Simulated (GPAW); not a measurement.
# V (P6_3/mmc) in GPAW: settings compared

Aim: see how the results for V move with the level of theory and the settings. Levels: PBEsol, LDA. Tasks: band structure, equation of state.

Everything below comes from runs of GPAW 26.7.0. Logs are shortened: lines on timing, memory, paths and dates and some standing lists are left out, and cuts for length are marked. The log counts tension as positive stress, the text compression.

## (1) The crystal as given

The structure is hexagonal, space group P6_3/mmc (No. 194). The conventional cell has a = 2.604 Å, b = 2.604 Å, c = 4.723 Å, α = 90.00°, β = 90.00°, γ = 120.00°. V (site symmetry -6m2) has 12 V at 2.60 to 2.80 Å as nearest neighbours.

This isn't the form of V at room conditions, which is bcc.

## (2) Band structure, PBEsol, collinear spin, ferromagnetic start

Input file run.py:

```python
from ase import Atoms
from ase.dft.bandgap import bandgap
from ase.io import write
from ase.units import GPa
from gpaw import GPAW, PW, setup_paths

setup_paths.insert(0, '.')

atoms = Atoms(['V', 'V'],
              cell=[[2.6042941027, 0.0, 0.0],
                    [-1.3021470513, 2.2553848518, 0.0],
                    [0.0, 0.0, 4.723336]],
              scaled_positions=[[0.3333333333, 0.6666666667, 0.25],
                                [0.6666666667, 0.3333333333, 0.75]],
              pbc=True)
atoms.set_initial_magnetic_moments([2.0, 2.0])

calc = GPAW(mode=PW(600),
            xc='PBEsol',
            kpts={'size': (8, 8, 4), 'gamma': True},
            occupations={'name': 'fermi-dirac', 'width': 0.05},
            nbands=26,
            convergence={'density': 1e-05, 'energy': 1e-05},
            maxiter=150,
            txt='gpaw.txt')
atoms.calc = calc
energy = atoms.get_potential_energy()
forces = atoms.get_forces()
stress = atoms.get_stress()
calc.write('gs.gpw')
write('result.traj', atoms)
print(f'Energy: {energy:.6f} eV')
print('Forces (eV/A):')
print(forces.round(4))
print('Stress (GPa):', (stress / GPa).round(3))
print('Moments:', calc.get_magnetic_moments().round(3))
print('Fermi level:', round(calc.get_fermi_level(), 4), 'eV')
print(f'Gap: {bandgap(calc)[0]:.4f} eV, direct: {bandgap(calc, direct=True)[0]:.4f} eV')

path = atoms.cell.bandpath('GMKGALHA,LM,KH', npoints=80, eps=1e-4)
bs_calc = calc.fixed_density(kpts=path, symmetry='off', nbands=37,
                             convergence={'bands': 'CBM+6.0', 'eigenstates': 1e-6}, txt='bands.txt')
bs = bs_calc.band_structure()
bs.write('bs.json')
print(f'Gap on the path: {bandgap(bs_calc)[0]:.4f} eV')
```

Potentials or basis: PAW data sets generated in the run's folder for this functional, pw.

Command:

```bash
> gpaw-setup -f PBEsol V
> OMP_NUM_THREADS=1 python run.py
```

gpaw.txt:

```text
__  _  _
 | _ |_)|_||  |
 |__||  | ||/\| - 26.7.0

Input parameters:
  mode=PW(ecut=600.0),
  convergence={'density': 1e-05, 'energy': 1e-05},
  kpts=MonkhorstPack(size=(8, 8, 4), gamma=True),
  maxiter=150,
  nbands=26,
  occupations=Occupations(name='fermi-dirac', width=0.05),
  xc=XC(name='PBEsol')

Diagonalizing LCAO Hamiltonian
Converting LCAO to pw mode

          V

        V

Atoms  # Å, Bohr magnetons
|   | symbol |         x |        y |        z |    initial magnetic moments |
|---|--------|-----------|----------|----------|-----------------------------|
| 0 |      V | -0.000000 | 1.503590 | 1.180834 | ( 0.0000,  0.0000,  2.0000) |
| 1 |      V |  1.302147 | 0.751795 | 3.542502 | ( 0.0000,  0.0000,  2.0000) |

Unit cell  # Å
| periodic |         x |        y |        z |  lengths |     angles |
|----------|-----------|----------|----------|----------|------------|
|      yes |  2.604294 | 0.000000 | 0.000000 | 2.604294 |  90.000000 |
|      yes | -1.302147 | 2.255385 | 0.000000 | 2.604294 |  90.000000 |
|      yes |  0.000000 | 0.000000 | 4.723336 | 4.723336 | 120.000000 |

Number of symmetries: 12
Symmetry operations  # r_c * U_cc + t_c -> r_c
|    | kind |            matrix            |
|----|------|------------------------------|
|  0 |  σ   |  1, 1, 0,  0,-1, 0,  0, 0, 1 |
|  1 |  S6  |  1, 1, 0, -1, 0, 0,  0, 0,-1 |
|  2 |  E   |  1, 0, 0,  0, 1, 0,  0, 0, 1 |
|  3 |  C2  |  1, 0, 0, -1,-1, 0,  0, 0,-1 |
|  4 |  C2  |  0, 1, 0,  1, 0, 0,  0, 0,-1 |
|  5 |  C3  |  0, 1, 0, -1,-1, 0,  0, 0, 1 |
|  6 |  S6  |  0,-1, 0,  1, 1, 0,  0, 0,-1 |
|  7 |  σ   |  0,-1, 0, -1, 0, 0,  0, 0, 1 |
|  8 |  σ   | -1, 0, 0,  1, 1, 0,  0, 0, 1 |
|  9 |  i   | -1, 0, 0,  0,-1, 0,  0, 0,-1 |
| 10 |  C3  | -1,-1, 0,  1, 0, 0,  0, 0, 1 |
| 11 |  C2  | -1,-1, 0,  0, 1, 0,  0, 0,-1 |

BZ-sampling:
  Number of BZ points: 256
  Number of IBZ points: 35

  Monkhorst-Pack size: [8, 8, 4]
  Monkhorst-Pack shift: [0.0625, 0.0625, 0.125]

K-points  # in reciprocal-cell coordinates
|     |                                coordinates |     weight |
|-----|--------------------------------------------|------------|
|   0 | (  0.00000000,   0.00000000,   0.00000000) | 0.00390625 |
|   1 | (  0.00000000,   0.00000000,   0.25000000) | 0.00781250 |
|   2 | (  0.00000000,   0.00000000,   0.50000000) | 0.00390625 |
|   3 | (  0.12500000,   0.00000000,  -0.25000000) | 0.02343750 |
|   4 | (  0.12500000,   0.00000000,   0.00000000) | 0.02343750 |
|   5 | (  0.12500000,   0.00000000,   0.25000000) | 0.02343750 |
|   6 | (  0.12500000,   0.00000000,   0.50000000) | 0.02343750 |
|   7 | (  0.25000000,  -0.12500000,   0.00000000) | 0.02343750 |
|   8 | (  0.25000000,  -0.12500000,   0.25000000) | 0.04687500 |
|   9 | (  0.25000000,  -0.12500000,   0.50000000) | 0.02343750 |
| ... |                                            |            |
|  34 | (  0.50000000,   0.50000000,   0.50000000) | 0.01171875 |

Plane wave coefficients: 939
Cutoff: 600.0 eV

Spin-components: 2 (collinear spins)
Bands:           26
Projectors:      12
Spin-degeneracy: 1
Datatype:        complex128

Parallelization:
  kpt:    1
  domain: 1
  band:   1

Density:
  Valence electrons: 26.0
  Components: 2
  Grid points: [15 15 27]
  Charge: 0.0  # |e|

Potential:
  Grid points: [15 15 27]

species:
  V:
    name:    Vanadium
    Z:       23.0
    valence: 13
    core:    10
    charge:  0.0  # [|e|]
    compensation charges:
      type: gauss
      rc: 0.37  # [Å]
      lmax: 2
    cutoffs:
      filter: 2.14  # [Å]
      core: 0.96  # [Å]
    projectors
    | kind |    occ | energy [eV] | rcut [Å] |
    |------|--------|-------------|----------|
    |   3s |  2.000 |     -70.022 |    1.254 |
    |   4s |  2.000 |      -4.715 |    1.254 |
    |   3p |  6.000 |     -43.949 |    1.281 |
    |   4p |  0.000 |      -1.426 |    1.281 |
    |   3d |  3.000 |      -5.183 |    1.169 |
    |    d |        |      22.028 |    1.169 |

    Using partial waves for V as LCAO basis

Reference energy: -51585.477082  # eV

eigensolver:
  PPCG
  Converge bands: occupied
  niter=2

density mixing:
  MSR1-Mixer
  Pratt-step length: 0.05
  Maximum mixing coefficient: 0.75
  Old densities: 10
  SVD Regularization: 0.005
  Good broyden scale: 1.0
  Trust region scale: 1.0
  Backstep threshold: 4.0
  History deletion threshold: 6.0
  Fourier metric: weight=20.0, sigma=0.015

occupation numbers:
  Fermi-Dirac:
    width: 0.0500  # eV

poisson solver:
  ecut: 4800.0  # eV

xc functional:
  name: PBEsol with 2 nearest neighbor stencil

convergence criteria:
- Maximum integral of absolute [dens]ity change: 1e-05 electrons / valence electron
- Maximum [total energy] change in last 3 cyles: 1e-05 eV / valence electron
- Maximum integral of absolute [eigenst]ate change: 4e-08 eV^2 / valence electron
maximum number of iterations: 150

SCF iterations
|iter     | |      energy | eigst |  dens |  magmom |
|---------|-|-------------|-------|-------|---------|
|iter:   1| |  -17.661093 | +0.45 |       |  +4.0133|
|iter:   2| |  -17.554899 | -1.44 | -0.89 |  +3.9214|
|iter:   3| |  -17.492586 | -1.55 | -0.92 |  +2.6500|
|iter:   4| |  -17.589953 | -3.13 | -1.35 |  +2.0899|
|iter:   5| |  -17.704373 | -3.21 | -1.48 |  +1.0722|
|iter:   6| |  -17.744918 | -3.26 | -1.73 |  -0.0057|
|iter:   7| |  -17.749606 | -3.82 | -2.21 |  +0.1257|
|iter:   8| |  -17.750077 | -4.81 | -2.56 |  +0.0789|
|iter:   9| |  -17.750332 | -4.91 | -2.90 |  +0.0117|
|iter:  10| |  -17.750361 | -5.54 | -3.34 |  -0.0028|
|iter:  11| |  -17.750363c| -6.65 | -3.68 |  -0.0041|
|iter:  12| |  -17.750366c| -7.42c| -3.92 |  -0.0016|
|iter:  13| |  -17.750366c| -7.73c| -4.59 |  -0.0003|
|iter:  14| |  -17.750366c| -8.30c| -5.16c|  -0.0000|

Converged in 14 steps
Energy contributions relative to reference atoms: (reference = -51585.477082)

Energy contributions:
  Kinetic:          -8.152301
  Coulomb:           6.442725
  Zero:              0.277734
  External:          0.000000
  Xc:              -16.304617
  Entropy:          -0.027814
  Spinorbit:         0.000000
  ----------------------------
  Free energy:     -17.764273
  Extrapolated:    -17.750366

dipole moment: (0.000000, 0.000000, 0.000000)  # |e|*Ang

Total magnetic moment: (0.000000, 0.000000, -0.000031)

Local magnetic moments
|        x |        y |         z |
|----------|----------|-----------|
| 0.000000 | 0.000000 | -0.000011 |  # V    0
| 0.000000 | 0.000000 | -0.000011 |  # V    1

Fermi level: 9.303
Eigenvalues  # (at kpt = [0.000, 0.000, 0.000])
| band index |      eig [eV] | occ [0-1] |      eig [eV] | occ [0-1] |
|------------|---------------|-----------|---------------|-----------|
|          0 |       -54.462 |     1.000 |       -54.462 |     1.000 |
|        ... |               |           |               |           |
|          4 |       -27.916 |     1.000 |       -27.916 |     1.000 |
|          5 |       -27.916 |     1.000 |       -27.916 |     1.000 |
|          6 |       -27.859 |     1.000 |       -27.859 |     1.000 |
|          7 |       -27.859 |     1.000 |       -27.859 |     1.000 |
|          8 |         2.510 |     1.000 |         2.510 |     1.000 |
|          9 |         5.946 |     1.000 |         5.946 |     1.000 |
[... 8 lines left out ...]
|         18 |        12.205 |     0.000 |        12.205 |     0.000 |
|         19 |        12.205 |     0.000 |        12.205 |     0.000 |
|        ... |               |           |               |           |
|         25 |        33.706 |     0.000 |        33.706 |     0.000 |

No gap
No difference between direct/indirect transitions

Forces  # eV/Ang
|        x |        y |        z |
|----------|----------|----------|
| -0.00000 | -0.00000 |  0.00000 |  # V    0
|  0.00000 |  0.00000 | -0.00000 |  # V    1

Stress tensor  # eV/Ang^3
|         x |         y |        z |
|-----------|-----------|----------|
|  0.031874 | -0.000000 | 0.000000 |
| -0.000000 |  0.031874 | 0.000000 |
|  0.000000 |  0.000000 | 0.039778 |

# Writing to gs.gpw (mode='')
```

Wall time 82 s (1 thread of Arm Neoverse V1, shared host); peak memory 0.29 GiB.

Results:

| Quantity | Value |
| --- | --- |
| Free energy | -17.7643 eV |
| Pressure | -5.5 GPa |
| Band gap along the path | none (metal or under the smearing width) |
| Net moment | 0.00 μB per cell |

Stress tensor (GPa, compression positive):
```
-5.11  0.00  0.00
 0.00 -5.11  0.00
 0.00  0.00 -6.37
```

Levels at the corners of the path, in eV from the Fermi level:
Spin up:
| point | band 10 | band 11 | band 12 | band 13 | band 14 | band 15 | band 16 | band 17 |
| --- | --- | --- | --- | --- | --- | --- | --- | --- |
| Γ | -3.36 | -0.53 | -0.20 | 0.36 | 0.36 | 0.67 | 0.67 | 1.85 |
| M | -2.79 | -2.65 | -0.34 | -0.14 | 0.34 | 0.64 | 2.98 | 3.56 |
| K | -1.43 | -1.43 | -1.42 | -0.39 | -0.39 | 0.67 | 2.24 | 2.44 |
| Γ | -3.36 | -0.53 | -0.20 | 0.36 | 0.36 | 0.67 | 0.67 | 1.85 |
| A | -5.04 | -0.97 | -0.97 | 0.39 | 0.39 | 0.39 | 0.39 | 2.52 |
| L | -3.18 | -1.74 | -1.74 | 1.66 | 1.66 | 1.66 | 1.66 | 3.62 |
| H | -1.57 | -1.52 | -1.52 | -0.55 | -0.55 | 0.97 | 0.97 | 2.94 |
| A | -5.04 | -0.97 | -0.97 | 0.39 | 0.39 | 0.39 | 0.39 | 2.52 |
| L | -3.18 | -1.74 | -1.74 | 1.66 | 1.66 | 1.66 | 1.66 | 3.62 |
| M | -2.79 | -2.65 | -0.34 | -0.14 | 0.34 | 0.64 | 2.98 | 3.56 |
| K | -1.43 | -1.43 | -1.42 | -0.39 | -0.39 | 0.67 | 2.24 | 2.44 |
| H | -1.57 | -1.52 | -1.52 | -0.55 | -0.55 | 0.97 | 0.97 | 2.94 |
Spin down:
| point | band 10 | band 11 | band 12 | band 13 | band 14 | band 15 | band 16 | band 17 |
| --- | --- | --- | --- | --- | --- | --- | --- | --- |
| Γ | -3.36 | -0.53 | -0.20 | 0.36 | 0.36 | 0.67 | 0.67 | 1.85 |
| M | -2.79 | -2.65 | -0.34 | -0.14 | 0.34 | 0.64 | 2.98 | 3.56 |
| K | -1.43 | -1.43 | -1.42 | -0.39 | -0.39 | 0.67 | 2.24 | 2.44 |
| Γ | -3.36 | -0.53 | -0.20 | 0.36 | 0.36 | 0.67 | 0.67 | 1.85 |
| A | -5.04 | -0.97 | -0.97 | 0.39 | 0.39 | 0.39 | 0.39 | 2.52 |
| L | -3.18 | -1.74 | -1.74 | 1.66 | 1.66 | 1.66 | 1.66 | 3.62 |
| H | -1.57 | -1.52 | -1.52 | -0.55 | -0.55 | 0.97 | 0.97 | 2.94 |
| A | -5.04 | -0.97 | -0.97 | 0.39 | 0.39 | 0.39 | 0.39 | 2.52 |
| L | -3.18 | -1.74 | -1.74 | 1.66 | 1.66 | 1.66 | 1.66 | 3.62 |
| M | -2.79 | -2.65 | -0.34 | -0.14 | 0.34 | 0.64 | 2.98 | 3.56 |
| K | -1.43 | -1.43 | -1.42 | -0.39 | -0.39 | 0.67 | 2.24 | 2.44 |
| H | -1.57 | -1.52 | -1.52 | -0.55 | -0.55 | 0.97 | 0.97 | 2.94 |

## (3) Band structure, LDA, collinear spin, ferromagnetic start

run.py, as its differences from that of step 2:

```diff
@@ -4,5 +4,3 @@
 from ase.units import GPa
-from gpaw import GPAW, PW, setup_paths
-
-setup_paths.insert(0, '.')
+from gpaw import GPAW, PW
 
@@ -18,3 +16,3 @@
 calc = GPAW(mode=PW(600),
-            xc='PBEsol',
+            xc='LDA',
             kpts={'size': (8, 8, 4), 'gamma': True},
```

Potentials or basis: the program's PAW data sets (release 1.2.1) made for this functional, pw.

Command:

```bash
> OMP_NUM_THREADS=1 python run.py
```

It took 76 s on 1 thread of Arm Neoverse V1, shared host; peak memory 0.29 GiB.

It converged, with:

```
Free energy             : -18.5088 eV
Pressure                : -11.8 GPa
Band gap along the path : none (metal or under the smearing width)
Net moment              : 0.00 μB per cell
```

Stress tensor (GPa, compression positive):
```
-12.11   0.00   0.00
  0.00 -12.11   0.00
  0.00   0.00 -11.33
```

Levels at the corners of the path, in eV from the Fermi level:
Spin up:
```csv
point,band 10,band 11,band 12,band 13,band 14,band 15,band 16,band 17
Γ,-3.33,-0.53,-0.09,0.35,0.35,0.66,0.66,1.82
M,-2.77,-2.63,-0.34,-0.08,0.35,0.61,2.95,3.56
K,-1.40,-1.40,-1.38,-0.40,-0.40,0.67,2.21,2.43
Γ,-3.33,-0.53,-0.09,0.35,0.35,0.66,0.66,1.82
A,-4.96,-0.95,-0.95,0.38,0.38,0.38,0.38,2.50
L,-3.16,-1.74,-1.74,1.64,1.64,1.71,1.71,3.62
H,-1.54,-1.52,-1.52,-0.52,-0.52,0.96,0.96,2.94
A,-4.96,-0.95,-0.95,0.38,0.38,0.38,0.38,2.50
L,-3.16,-1.74,-1.74,1.64,1.64,1.71,1.71,3.62
M,-2.77,-2.63,-0.34,-0.08,0.35,0.61,2.95,3.56
K,-1.40,-1.40,-1.38,-0.40,-0.40,0.67,2.21,2.43
H,-1.54,-1.52,-1.52,-0.52,-0.52,0.96,0.96,2.94
```
Spin down:
```csv
point,band 11,band 12,band 13,band 14,band 15,band 16
Γ,-0.53,-0.09,0.35,0.35,0.66,0.66
M,-2.63,-0.34,-0.08,0.35,0.61,2.95
K,-1.40,-1.38,-0.40,-0.40,0.67,2.21
Γ,-0.53,-0.09,0.35,0.35,0.66,0.66
A,-0.95,-0.95,0.38,0.38,0.38,0.38
L,-1.74,-1.74,1.64,1.64,1.71,1.71
H,-1.52,-1.52,-0.52,-0.52,0.96,0.96
A,-0.95,-0.95,0.38,0.38,0.38,0.38
L,-1.74,-1.74,1.64,1.64,1.71,1.71
M,-2.63,-0.34,-0.08,0.35,0.61,2.95
K,-1.40,-1.38,-0.40,-0.40,0.67,2.21
H,-1.52,-1.52,-0.52,-0.52,0.96,0.96
```

## (4) Equation of state, LDA, collinear spin, ferromagnetic start

Input file run.py:

```python
from ase import Atoms
from ase.eos import EquationOfState
from ase.io import Trajectory
from ase.units import GPa
from gpaw import GPAW, PW

atoms = Atoms(['V', 'V'],
              cell=[[2.6042941027, 0.0, 0.0],
                    [-1.3021470513, 2.2553848518, 0.0],
                    [0.0, 0.0, 4.723336]],
              scaled_positions=[[0.3333333333, 0.6666666667, 0.25],
                                [0.6666666667, 0.3333333333, 0.75]],
              pbc=True)
atoms.set_initial_magnetic_moments([2.0, 2.0])

traj = Trajectory('eos.traj', 'w')
volumes, energies = [], []
for x in [0.94, 0.96, 0.98, 1.0, 1.02, 1.04, 1.06]:
    a = atoms.copy()
    a.set_cell(atoms.cell * x**(1 / 3), scale_atoms=True)
    calc = GPAW(mode=PW(600),
                xc='LDA',
                kpts={'size': (8, 8, 4), 'gamma': True},
                occupations={'name': 'fermi-dirac', 'width': 0.05},
                nbands=26,
                convergence={'density': 1e-05, 'energy': 1e-05},
                maxiter=150,
                txt=f'eos-{x:.2f}.txt')
    a.calc = calc
    energies.append(a.get_potential_energy(force_consistent=True))
    volumes.append(a.get_volume())
    p = -a.get_stress()[:3].mean() / GPa
    calc.write(f'eos-{x:.2f}.gpw')
    traj.write(a)
    print(f'{x:.2f} {volumes[-1]:10.4f} A^3 {energies[-1]:14.6f} eV {p:9.3f} GPa', flush=True)

v0, e0, B = EquationOfState(volumes, energies, eos='birchmurnaghan').fit()
print(f'V0 = {v0:.4f} A^3, E0 = {e0:.6f} eV, B0 = {B / GPa:.2f} GPa')
```

Command:

```bash
> OMP_NUM_THREADS=1 python run.py
```

Wall time 4.6 min (1 thread of Arm Neoverse V1, shared host); peak memory 0.28 GiB.

Results (log left out):

| Quantity | Value |
| --- | --- |
| Equilibrium volume | 12.97 Å³/atom (rough: see the caveat) |
| Bulk modulus at fixed shape and positions | 200 GPa (rough) |

Energy against volume, from the lowest point:
| volume (Å³/atom) | energy (meV/atom) |
| --- | --- |
| 13.039 | 0.00 |
| 13.317 | 5.36 |
| 13.594 | 17.21 |
| 13.872 | 34.93 |
| 14.149 | 57.96 |
| 14.427 | 85.76 |
| 14.704 | 117.87 |

Caveat: the minimum lies near or beyond the end of the volumes run; the cell was scaled at fixed shape and fractional positions, which overstates the stiffness of a crystal with free parameters, most of all of layers and chains.

## (5) The runs side by side

```csv
task,level,potentials or basis,band path,band points,pressure (GPa),moment (μB)
band structure,PBEsol,"PAW data sets generated in the run's folder for this functional, pw","GMKGALHA,LM,KH",80,-5.5,0.00
band structure,LDA,"the program's PAW data sets (release 1.2.1) made for this functional, pw","GMKGALHA,LM,KH",80,-11.8,0.00
equation of state,LDA,"the program's PAW data sets (release 1.2.1) made for this functional, pw",-,-,-,-
```

Alike in all rows: spin collinear, ferromagnetic start; cell as given; k mesh 8 × 8 × 4; cutoff (eV) 600; smearing fermi-dirac 0.05 eV.

Caveats: the minimum lies near or beyond the end of the volumes run (some runs); the cell was scaled at fixed shape and fractional positions, which overstates the stiffness of a crystal with free parameters, most of all of layers and chains (some runs).

Absolute energies hang on the potentials; compare differences alone.
